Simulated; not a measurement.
## Strain response of SbAs

Computed with an electronic-structure code, DFT PBEsol, scalar-relativistic, plane waves, PAW. Run with 420 eV cutoff, 10×10×8 k-mesh, Gaussian smearing of 0.10 eV, no spin polarisation.

Starting point, cell and atoms relaxed:

```xyz
4
Lattice="2.8816 2.8816 0.0000 -2.8816 2.8816 0.0000 0.0000 0.0000 5.7633" Properties=species:S:1:pos:R:3 pbc="T T T"
Sb    0.0000    2.8816    0.0000
Sb    0.0000    0.0000    2.8816
As    0.0000    0.0000    0.0000
As    0.0000    2.8816    2.8816
```

Deformation: c alone is stretched, the rest of the cell is held and the atoms relax, all within the symmetry that the strain leaves. Energies are extrapolated to zero smearing. On this cell's mesh the reference holds a stress of up to 0.28 GPa.

```
strain (%)  ΔE (meV/atom) a (Å) b (Å) c (Å)
      -6.0           55.9  4.075  4.075  5.417
      -4.0           23.6  4.075  4.075  5.533
      -2.0            5.8  4.075  4.075  5.648
      +0.0            0.0  4.075  4.075  5.763
      +2.0            4.0  4.075  4.075  5.879
      +4.0           16.8  4.075  4.075  5.994
      +6.0           38.1  4.075  4.075  6.109
```

Question: What stiffness (1/V) d²E/dε² at zero strain does a cubic fit over all points give?

Answer: A cubic fit gives (1/V) d²E/dε² = 176 GPa at zero strain (the elastic constant along c at held a and b).

Timing: 7 of the runs behind this (PBEsol single point; inputs of 4 atoms) took 15 to 20 s of wall time each (median 16 s), on one thread (processor not recorded). The program was a development build.
